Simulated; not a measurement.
NaAlO₂: which shells make which states

```xyz
4
Lattice="1.4499 0.8371 5.3628 -1.4499 0.8371 5.3628 0.0000 -1.6742 5.3628" Properties=species:S:1:pos:R:3 pbc="T T T"
Na    0.0000    0.0000    0.0000
Al    0.0000    0.0000    8.0442
O     0.0000    0.0000   12.3961
O     0.0000    0.0000    3.6924
```

Atom numbers follow the list: Na1, Al2, O3, O4.

Structure from Materials Project entry mp-7748 (possibly hypothetical), not relaxed further.

The calculation used DFT, PBEsol, all-electron LAPW, scalar-relativistic.

Numerical set-up: a Γ-centred 12×12×12 k mesh, Fermi–Dirac smearing of 0.01 eV, basis error target 1 meV/atom, no spin polarisation.

Weights are projections on a minimal set of Löwdin-orthogonalised atomic shells, summed over atoms of an element; the rest lies outside that basis, and weights on diffuse cation s shells are inflated where empty shells are missing from it. Energies are in eV from the valence-band top.

Points: Γ (0.000, 0.000, 0.000), H2 (0.817, 0.183, 0.500).

```
           state                        character
     Γ, -4.33 eV                                ?
Γ, -0.79 eV (×2)                        O 2p 98 %
     Γ, -0.23 eV                        O 2p 95 %
Γ, -0.02 eV (×2)                                ?
    H2, -4.55 eV                                ?
    H2, -3.86 eV                                ?
    H2, -3.63 eV  O 2p 78 %, Al 3p 15 %, O 2s 4 %
    H2, -2.42 eV            O 2p 79 %, Al 3p 20 %
    H2, -0.72 eV                        O 2p 98 %
    H2, -0.67 eV                        O 2p 97 %
```

Task: Fill in "character" for the row "Γ, -4.33 eV".

Result: O 2p 73 %, Al 3s 12 %, Na 3s 10 %.

Task: What belongs in the row "H2, -3.86 eV", column "character"?

Result: O 2p 77 %, Al 3p 17 %.

Task: What belongs in the row "Γ, -0.02 eV (×2)", column "character"?

Result: O 2p 96 %.

Task: Fill in "character" for the row "H2, -4.55 eV".

Result: O 2p 73 %, Al 3s 26 %.

Time and hardware: the run behind this (4 atoms in its input) took 75 s of wall time on one thread (processor not recorded). The program was a development build.
